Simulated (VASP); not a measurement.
K2TiCl6: equation of state with PBE

Crystal: K2TiCl6.

```
Ti K Cl
1.0
     0.00000    4.89600    4.89600
     4.89600    0.00000    4.89600
     4.89600    4.89600    0.00000
Ti K Cl
1 2 6
Direct
  0.00000 0.00000 0.00000
  0.75000 0.75000 0.75000
  0.25000 0.25000 0.25000
  0.76000 0.76000 0.24000
  0.24000 0.24000 0.76000
  0.76000 0.24000 0.76000
  0.24000 0.76000 0.76000
  0.24000 0.76000 0.24000
  0.76000 0.24000 0.24000
```

- Program: VASP 6.6.1
- Task: equation of state
- Functional: PBE
- Potentials or basis: VASP PAW PBE potentials, release 64 (Ti_sv, K_sv, Cl)
- Cutoff: 520 eV
- k mesh: 5 × 5 × 5
- Occupations: fermi-dirac, width 0.05 eV
- Spin: no spin polarisation
- Further INCAR settings: ALGO = Normal; EDIFF = 1e-07; NBANDS = 46

- Equilibrium volume: 26.85 Å³/atom
- Bulk modulus at fixed shape and positions: 37 GPa
- Pressure derivative of the bulk modulus: 4.5

Energy against volume, from the lowest point:
```csv
volume (Å³/atom),energy (meV/atom)
24.515,27.13
25.037,15.63
25.559,7.50
26.080,2.40
26.602,0.00
27.123,0.05
27.645,2.29
```

All runs of the series together: 45 min on 1 thread of AMD EPYC 7R43 64-Core Processor (Zen 3), on a shared host.

Caveat: the cell was scaled at fixed shape and fractional positions, which overstates the stiffness of a crystal with free parameters, most of all of layers and chains.
